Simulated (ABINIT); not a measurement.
# YN (F-43m) in ABINIT: reference runs

Aim: a first look at YN with PBE, on the cell as given and on a disturbed one.

All numbers are computed with ABINIT 10.8.3 (patched build); they aren't measurements. Logs are shortened: lines on timing, memory, paths and dates and some standing lists are left out, and cuts for length are marked. The log counts tension as positive stress, the text compression.

### 1 Starting point

It takes space group F-43m (No. 216, cubic). Conventional cell: a = 5.296 Å, b = 5.296 Å, c = 5.296 Å, α = 90.00°, β = 90.00°, γ = 90.00°. Around Y (site symmetry -43m) lie 4 N at 2.29 Å. Around N (site symmetry -43m) lie 4 Y at 2.29 Å.

The cell comes from a database or a generator and needn't be the stable form of this composition.

### 2 Single point, PBE

Contents of run.abi:

```
pp_dirpath "./"
pseudos "Y.GGA_PBE-JTH.xml, N.GGA_PBE-JTH.xml"

acell 3*1.0 Angstrom
rprim
     0.0000000000     2.6479930000     2.6479930000
     2.6479930000     0.0000000000     2.6479930000
     2.6479930000     2.6479930000     0.0000000000
ntypat 2
znucl 39 7
natom 2
typat 1 2
xred
     0.0000000000     0.0000000000     0.0000000000
     0.2500000000     0.2500000000     0.2500000000

ecut 26.0
pawecutdg 48.0
pawxcdev 0

kptopt 1
ngkpt 9 9 9
nshiftk 1
shiftk 0.0 0.0 0.0

ixc 11

nband 12
occopt 3
tsmear 0.00183747

nstep 100
tolvrs 1.0e-9

iomode 3
prtwf 0
prteig 0
prtebands 0
prtden 1
prtvha 1
prtvclmb 1
prtpot 1
```

Potentials or basis: JTH PAW PBE v2.0.

Launch:

```bash
$ abinit run.abi > log 2>&1
```

run.abo:

```text
.Version 10.8.3 of ABINIT
 Symmetries : space group F-4 3 m (#216); Bravais cF (face-center cubic)
================================================================================
 Values of the parameters that define the memory need of the present run
     intxc =       0    ionmov =       0      iscf =      17    lmnmax =      18
     lnmax =       6     mgfft =      36  mpssoang =       3    mqgrid =    3001
     natom =       2  nloc_mem =       2    nspden =       1   nspinor =       1
    nsppol =       1      nsym =      24    n1xccc =       1    ntypat =       2
    occopt =       3   xclevel =       2
       mpw =        1604          nfft =       46656          nkpt =          35
 PAW method is used; the additional fine FFT grid is defined by:
   mgfftf=        48    nfftf =    110592
================================================================================
================================================================================

--------------------------------------------------------------------------------
------------- Echo of variables that govern the present computation ------------
--------------------------------------------------------------------------------
 -outvars: echo values of preprocessed input variables --------
            acell      1.8897261259E+00  1.8897261259E+00  1.8897261259E+00 Bohr
              amu      8.89058500E+01  1.40067400E+01
             ecut      2.60000000E+01 Hartree
              ixc          11
         kptrlatt        9    0    0      0    9    0      0    0    9
          kptrlen      6.36902872E+01
            natom           2
            nband          12
            ngfft          36      36      36
          ngfftdg          48      48      48
             nkpt          35
            nstep         100
             nsym          24
           ntypat           2
           occopt           3
        pawecutdg      4.80000000E+01 Hartree
         pawxcdev           0
        prtebands           0
           prteig           0
           prtpot           1
         prtvclmb           1
           prtvha           1
            prtwf           0
            rprim      0.0000000000E+00  2.6479930000E+00  2.6479930000E+00
                       2.6479930000E+00  0.0000000000E+00  2.6479930000E+00
                       2.6479930000E+00  2.6479930000E+00  0.0000000000E+00
          spgroup         216
           tolvrs      1.00000000E-09
           tsmear      1.83747000E-03 Hartree
            typat      1  2
           useylm           1
           xangst      0.0000000000E+00  0.0000000000E+00  0.0000000000E+00
                       1.3239965000E+00  1.3239965000E+00  1.3239965000E+00
            xcart      0.0000000000E+00  0.0000000000E+00  0.0000000000E+00
                       2.5019907767E+00  2.5019907767E+00  2.5019907767E+00
             xred      0.0000000000E+00  0.0000000000E+00  0.0000000000E+00
                       2.5000000000E-01  2.5000000000E-01  2.5000000000E-01
            znucl       39.00000    7.00000

================================================================================

 chkinp: Checking input parameters for consistency.

================================================================================
== DATASET  1 ==================================================================

--- !DatasetInfo
iteration_state: {dtset: 1, }
dimensions: {natom: 2, nkpt: 35, mband: 12, nsppol: 1, nspinor: 1, nspden: 1, mpw: 1604, }
cutoff_energies: {ecut:  26.0, pawecutdg:  48.0, }
electrons: {nelect:   1.60000000E+01, charge:   0.00000000E+00, occopt:   3.00000000E+00, tsmear:   1.83747000E-03, }
meta: {optdriver: 0, ionmov: 0, optcell: 0, iscf: 17, paral_kgb: 0, }
...

 Exchange-correlation functional for the present dataset will be:
  GGA: Perdew-Burke-Ernzerhof functional - ixc=11
  J.P.Perdew, K.Burke, M.Ernzerhof, PRL 77, 3865 (1996)

 Real(R)+Recip(G) space primitive vectors, cartesian coordinates (Bohr,Bohr^-1):
 R(1)=  0.0000000  5.0039816  5.0039816  G(1)= -0.0999204  0.0999204  0.0999204
 R(2)=  5.0039816  0.0000000  5.0039816  G(2)=  0.0999204 -0.0999204  0.0999204
 R(3)=  5.0039816  5.0039816  0.0000000  G(3)=  0.0999204  0.0999204 -0.0999204
 Unit cell volume ucvol=  2.5059771E+02 bohr^3
 Angles (23,13,12)=  6.00000000E+01  6.00000000E+01  6.00000000E+01 degrees

 Coarse grid specifications (used for wave-functions):

 getcut: wavevector=  0.0000  0.0000  0.0000  ngfft=  36  36  36
         ecut(hartree)=     26.000   => boxcut(ratio)=   2.21626

 getcut : COMMENT -
[... 44 lines left out ...]
 ETOT  6  -48.849383445309    -2.998E-05 9.465E-04 9.451E-04
 ETOT  7  -48.849383646240    -2.009E-07 3.707E-04 4.356E-04
 ETOT  8  -48.849384218184    -5.719E-07 6.561E-04 1.959E-04
 ETOT  9  -48.849384061503     1.567E-07 3.291E-04 2.264E-05
 ETOT 10  -48.849384050463     1.104E-08 4.958E-04 6.273E-06
 ETOT 11  -48.849384043797     6.666E-09 2.109E-04 3.186E-07
 ETOT 12  -48.849384043744     5.264E-11 2.752E-04 9.274E-09
 ETOT 13  -48.849384043745    -6.040E-13 1.077E-04 9.401E-10

 At SCF step   13       nres2   =  9.40E-10 < tolvrs=  1.00E-09 =>converged.

 Cartesian components of stress tensor (hartree/bohr^3)
  sigma(1 1)=  3.77038659E-05  sigma(3 2)=  0.00000000E+00
  sigma(2 2)=  3.77038659E-05  sigma(3 1)=  0.00000000E+00
  sigma(3 3)=  3.77038659E-05  sigma(2 1)=  0.00000000E+00

--- !ResultsGS
iteration_state: {dtset: 1, }
comment   : Summary of ground state results
lattice_vectors:
- [  0.0000000,   5.0039816,   5.0039816, ]
- [  5.0039816,   0.0000000,   5.0039816, ]
- [  5.0039816,   5.0039816,   0.0000000, ]
lattice_lengths: [   7.07670,    7.07670,    7.07670, ]
lattice_angles: [ 60.000,  60.000,  60.000, ] # degrees, (23, 13, 12)
lattice_volume:   2.5059771E+02
convergence: {deltae: -6.040E-13, res2:  9.401E-10, residm:  1.077E-04, diffor: null, }
etotal    :  -4.88493840E+01
entropy   :   0.00000000E+00
fermie    :   2.70290296E-01
cartesian_stress_tensor: # hartree/bohr^3
- [  3.77038659E-05,   0.00000000E+00,   0.00000000E+00, ]
- [  0.00000000E+00,   3.77038659E-05,   0.00000000E+00, ]
- [  0.00000000E+00,   0.00000000E+00,   3.77038659E-05, ]
pressure_GPa:  -1.1093E+00
xred      :
- [  0.0000E+00,   0.0000E+00,   0.0000E+00,  Y]
- [  2.5000E-01,   2.5000E-01,   2.5000E-01,  N]
cartesian_forces: # hartree/bohr
- [  4.90714625E-46,   1.17709495E-29,  -2.69050275E-29, ]
- [ -4.90714625E-46,  -1.17709495E-29,   2.69050275E-29, ]
force_length_stats: {min:   2.93672565E-29, max:   2.93672565E-29, mean:   2.93672565E-29, }
...

 Integrated electronic density in atomic spheres:
 ------------------------------------------------
 Atom  Sphere_radius  Integrated_density
    1        2.22007          8.12437899
    2        1.20497          2.48753280

================================================================================

 ----iterations are completed or convergence reached----

 Mean square residual over all n,k,spin=   32.639E-08; max=  10.773E-05
 reduced coordinates (array xred) for    2 atoms
       0.000000000000      0.000000000000      0.000000000000
       0.250000000000      0.250000000000      0.250000000000
 rms dE/dt=  1.3498E-28; max dE/dt=  1.3463E-28; dE/dt below (all hartree)
    1       0.000000000000      0.000000000000      0.000000000000
    2      -0.000000000000     -0.000000000000      0.000000000000

 cartesian coordinates (angstrom) at end:
    1      0.00000000000000     0.00000000000000     0.00000000000000
    2      1.32399650000000     1.32399650000000     1.32399650000000

 cartesian forces (hartree/bohr) at end:
    1      0.00000000000000     0.00000000000000    -0.00000000000000
    2     -0.00000000000000    -0.00000000000000     0.00000000000000
 frms,max,avg= 1.6955193E-29 2.6905027E-29   0.000E+00  0.000E+00  0.000E+00 h/b

 cartesian forces (eV/Angstrom) at end:
    1      0.00000000000000     0.00000000000000    -0.00000000000000
    2     -0.00000000000000    -0.00000000000000     0.00000000000000
 frms,max,avg= 8.7187110E-28 1.3835121E-27   0.000E+00  0.000E+00  0.000E+00 e/A
 length scales=  1.889726125908  1.889726125908  1.889726125908 bohr
              =  1.000000000000  1.000000000000  1.000000000000 angstroms
 Fermi (or HOMO) energy (hartree) =   0.27029   Average Vxc (hartree)=  -0.36573
 Eigenvalues (hartree) for nkpt=  35  k points:
 kpt#   1, nband= 12, wtk=  0.00137, kpt=  0.0000  0.0000  0.0000 (reduced coord)
  -1.25201   -0.51267   -0.51267   -0.51267   -0.20353    0.17518    0.17518    0.17518
   0.30526    0.42930    0.42930    0.54227
      occupation numbers for kpt#   1
   2.00000    2.00000    2.00000    2.00000    2.00000    2.00000    2.00000    2.00000
   0.00000    0.00000    0.00000    0.00000
 prteigrs : prtvol=0 or 1, do not print more k-points.

--- !EnergyTerms
iteration_state     : {dtset: 1, }
comment             : Components of total free energy in Hartree
kinetic             :  1.67449515082847E+01
hartree             :  9.73112431481617E+00
xc                  : -1.07250155124732E+01
Ewald energy        : -3.78500006170541E+01
psp_core            :  1.16051856322974E+00
local_psp           : -3.91769296302327E+01
PAW spherical_terms :  1.12659610035083E+01
internal            : -4.88493903699210E+01
'-kT*entropy'       : -2.04012374249275E-12
total_energy        : -4.88493903699231E+01
total_energy_eV     : -1.32925962923668E+03
...

--- !EnergyTermsDC
iteration_state     : {dtset: 1, }
comment             : '"Double-counting" decomposition of free energy'
band_energy         : -4.85652504890628E+00
Ewald energy        : -3.78500006170541E+01
psp_core            :  1.16051856322974E+00
xc_dc               : -9.69559403179763E+00
PAW spherical_terms :  2.39221709078558E+00
internal            : -4.88493840437427E+01
'-kT*entropy'       : -2.04012374249275E-12
total_energy_dc     : -4.88493840437447E+01
total_energy_dc_eV  : -1.32925945709260E+03
...

--- !EnergyTermsWithPAWCore
iteration_state     : {dtset: 1, }
comment             : 'Components of total free energy, including PAW core contributions'
Total energy        : -3.44022913832632E+03
Total energy DC     : -3.44022913200015E+03
Total energy (eV)   : -9.36134038576760E+04
Total energy DC (eV): -9.36134036855319E+04
...

 Cartesian components of stress tensor (hartree/bohr^3)
  sigma(1 1)=  3.77038659E-05  sigma(3 2)=  0.00000000E+00
  sigma(2 2)=  3.77038659E-05  sigma(3 1)=  0.00000000E+00
  sigma(3 3)=  3.77038659E-05  sigma(2 1)=  0.00000000E+00

-Cartesian components of stress tensor (GPa)         [Pressure= -1.1093E+00 GPa]
- sigma(1 1)=  1.10928603E+00  sigma(3 2)=  0.00000000E+00
- sigma(2 2)=  1.10928603E+00  sigma(3 1)=  0.00000000E+00
- sigma(3 3)=  1.10928603E+00  sigma(2 1)=  0.00000000E+00

== END DATASET(S) ==============================================================
================================================================================

 -outvars: echo values of variables after computation  --------
            acell      1.8897261259E+00  1.8897261259E+00  1.8897261259E+00 Bohr
           etotal     -4.8849384044E+01
            fcart      4.9071462476E-46  1.1770949519E-29 -2.6905027471E-29
                      -4.9071462476E-46 -1.1770949519E-29  2.6905027471E-29
            rprim      0.0000000000E+00  2.6479930000E+00  2.6479930000E+00
                       2.6479930000E+00  0.0000000000E+00  2.6479930000E+00
                       2.6479930000E+00  2.6479930000E+00  0.0000000000E+00
           strten      3.7703865869E-05  3.7703865869E-05  3.7703865869E-05
                       0.0000000000E+00  0.0000000000E+00  0.0000000000E+00
           xangst      0.0000000000E+00  0.0000000000E+00  0.0000000000E+00
                       1.3239965000E+00  1.3239965000E+00  1.3239965000E+00
             xred      0.0000000000E+00  0.0000000000E+00  0.0000000000E+00
                       2.5000000000E-01  2.5000000000E-01  2.5000000000E-01
 Calculation completed.
```

Run time: 25 s. Hardware: 1 thread of Arm Neoverse V2, shared host; peak memory 0.13 GiB.

Results:

- Free energy: -1329.2595 eV
- Pressure: -1.1 GPa
- Band gap on the k mesh: 2.10 eV, indirect (least direct gap 2.32 eV)
- Valence electrons inside the program's atomic spheres: Y 8.12; N 2.49

Caveat: an odd mesh through Γ misses points on the zone boundary, where band edges often lie. Expect the measured gap to be larger: semilocal functionals such as PBE lack the derivative discontinuity.

### 3 Single point, PBE (atoms moved at random, drawn with an rms of 0.05 Å)

Contents of run.abi:

```
# Pseudopotentials
pp_dirpath "./"
pseudos "Y.GGA_PBE-JTH.xml, N.GGA_PBE-JTH.xml"

# Structure
acell 3*1.0 Angstrom
rprim
     0.0000000000     2.6479930000     2.6479930000
     2.6479930000     0.0000000000     2.6479930000
     2.6479930000     2.6479930000     0.0000000000
ntypat 2
znucl 39 7
natom 2
typat 1 2
xcart
    -0.0182995605    -0.0114941456     0.0574357002
     2.5217464941     2.4810991520     2.5406565404
chkprim 0
chksymtnons 0
tolsym 1.0e-6

# Plane-wave basis
ecut 26.0
pawecutdg 48.0
pawxcdev 0

# k points
kptopt 1
ngkpt 9 9 9
nshiftk 1
shiftk 0.0 0.0 0.0

# Exchange and correlation
ixc 11

# Bands and occupations
nband 12
occopt 3
tsmear 0.00183747

# SCF cycle
nstep 100
tolvrs 1.0e-9

# Output
iomode 3
prtwf 0
prteig 0
prtebands 0
prtden 1
prtvha 1
prtvclmb 1
prtpot 1
```

Potentials or basis: JTH PAW PBE v2.0.

Launch:

```bash
$ abinit run.abi > log 2>&1
```

run.abo:

```text
.Version 10.8.3 of ABINIT
 Symmetries : space group P1 (#  1); Bravais aP (primitive triclinic)
================================================================================
 Values of the parameters that define the memory need of the present run
     intxc =       0    ionmov =       0      iscf =      17    lmnmax =      18
     lnmax =       6     mgfft =      36  mpssoang =       3    mqgrid =    3001
     natom =       2  nloc_mem =       2    nspden =       1   nspinor =       1
    nsppol =       1      nsym =       1    n1xccc =       1    ntypat =       2
    occopt =       3   xclevel =       2
       mpw =        1604          nfft =       46656          nkpt =         365
 PAW method is used; the additional fine FFT grid is defined by:
   mgfftf=        48    nfftf =    110592
================================================================================
================================================================================

--------------------------------------------------------------------------------
------------- Echo of variables that govern the present computation ------------
--------------------------------------------------------------------------------
 -outvars: echo values of preprocessed input variables --------
            acell      1.8897261259E+00  1.8897261259E+00  1.8897261259E+00 Bohr
              amu      8.89058500E+01  1.40067400E+01
          chkprim           0
      chksymtnons           0
             ecut      2.60000000E+01 Hartree
                       outvar_i_n : Printing only first  50 k-points.
              ixc          11
                       outvar_i_n : Printing only first  50 k-points.
         kptrlatt        9    0    0      0    9    0      0    0    9
          kptrlen      6.36902872E+01
            natom           2
            nband          12
            ngfft          36      36      36
          ngfftdg          48      48      48
             nkpt         365
            nstep         100
             nsym           1
           ntypat           2
                       prtocc : prtvol=0, do not print more k-points.
           occopt           3
        pawecutdg      4.80000000E+01 Hartree
         pawxcdev           0
        prtebands           0
           prteig           0
           prtpot           1
         prtvclmb           1
           prtvha           1
            prtwf           0
[... 171 lines left out ...]
 Fermi (or HOMO) energy (hartree) =   0.27030   Average Vxc (hartree)=  -0.36572
 Eigenvalues (hartree) for nkpt= 365  k points:
 kpt#   1, nband= 12, wtk=  0.00137, kpt=  0.0000  0.0000  0.0000 (reduced coord)
  -1.25199   -0.51278   -0.51264   -0.51258   -0.20354    0.17449    0.17502    0.17605
   0.30524    0.42926    0.42929    0.54325
      occupation numbers for kpt#   1
   2.00000    2.00000    2.00000    2.00000    2.00000    2.00000    2.00000    2.00000
   0.00000    0.00000    0.00000    0.00000
 prteigrs : prtvol=0 or 1, do not print more k-points.

--- !EnergyTerms
iteration_state     : {dtset: 1, }
comment             : Components of total free energy in Hartree
kinetic             :  1.67452689641494E+01
hartree             :  9.73203745127314E+00
xc                  : -1.07250757779478E+01
Ewald energy        : -3.78491437029877E+01
psp_core            :  1.16051856322974E+00
local_psp           : -3.91790082809148E+01
PAW spherical_terms :  1.12660856647361E+01
internal            : -4.88493171184620E+01
'-kT*entropy'       : -2.05102450841947E-12
total_energy        : -4.88493171184640E+01
total_energy_eV     : -1.32925763596294E+03
...

--- !EnergyTermsDC
iteration_state     : {dtset: 1, }
comment             : '"Double-counting" decomposition of free energy'
band_energy         : -4.85643899528176E+00
Ewald energy        : -3.78491437029877E+01
psp_core            :  1.16051856322974E+00
xc_dc               : -9.69648655828211E+00
PAW spherical_terms :  2.39223902439545E+00
internal            : -4.88493116689264E+01
'-kT*entropy'       : -2.05102450841947E-12
total_energy_dc     : -4.88493116689285E+01
total_energy_dc_eV  : -1.32925748767352E+03
...

--- !EnergyTermsWithPAWCore
iteration_state     : {dtset: 1, }
comment             : 'Components of total free energy, including PAW core contributions'
Total energy        : -3.44022906507487E+03
Total energy DC     : -3.44022905962533E+03
Total energy (eV)   : -9.36134018644023E+04
Total energy DC (eV): -9.36134017161128E+04
...

 Cartesian components of stress tensor (hartree/bohr^3)
  sigma(1 1)=  3.72011848E-05  sigma(3 2)=  1.67630538E-05
  sigma(2 2)=  3.65389496E-05  sigma(3 1)= -3.73348525E-06
  sigma(3 3)=  3.65723393E-05  sigma(2 1)= -8.25524763E-06

-Cartesian components of stress tensor (GPa)         [Pressure= -1.0818E+00 GPa]
- sigma(1 1)=  1.09449664E+00  sigma(3 2)=  4.93186071E-01
- sigma(2 2)=  1.07501301E+00  sigma(3 1)= -1.09842928E-01
- sigma(3 3)=  1.07599537E+00  sigma(2 1)= -2.42877771E-01

== END DATASET(S) ==============================================================
================================================================================

 -outvars: echo values of variables after computation  --------
            acell      1.8897261259E+00  1.8897261259E+00  1.8897261259E+00 Bohr
           etotal     -4.8849311669E+01
            fcart      3.0013640614E-03 -6.4853643029E-04 -1.4763681121E-03
                      -3.0013640614E-03  6.4853643029E-04  1.4763681121E-03
            rprim      0.0000000000E+00  2.6479930000E+00  2.6479930000E+00
                       2.6479930000E+00  0.0000000000E+00  2.6479930000E+00
                       2.6479930000E+00  2.6479930000E+00  0.0000000000E+00
           strten      3.7201184799E-05  3.6538949579E-05  3.6572339324E-05
                       1.6763053834E-05 -3.7334852502E-06 -8.2552476301E-06
           xangst     -9.6837103796E-03 -6.0824399062E-03  3.0393663617E-02
                       1.3344507754E+00  1.3129411283E+00  1.3444575410E+00
             xred      6.4189999919E-03  5.0589999944E-03 -8.7159999863E-03
                       2.4980199983E-01  2.5792499982E-01  2.4602299983E-01
 Calculation completed.
```

It took 3.8 min on 1 thread of Arm Neoverse V2, shared host; peak memory 0.38 GiB.

What came out:

```
Free energy                                           : -1329.2575 eV
Pressure                                              : -1.1 GPa
Largest force                                         : 0.175 eV/Å
Band gap on the k mesh                                : 2.10 eV, indirect (least direct gap 2.31 eV)
Valence electrons inside the program's atomic spheres : Y 8.13; N 2.53
```

Forces in eV/Å, atoms in the order of the input:
```
Y    0.154 -0.033 -0.076
N   -0.154  0.033  0.076
```

Levels at points of the mesh, in eV from the valence-band top:
| k point | band 6 | band 7 | band 8 | band 9 | band 10 | band 11 |
| --- | --- | --- | --- | --- | --- | --- |
| (0.00, 0.00, 0.00) | -1.46 | -1.45 | -1.42 | 2.10 | 5.47 | 5.47 |

Caveat: an odd mesh through Γ misses points on the zone boundary, where band edges often lie.
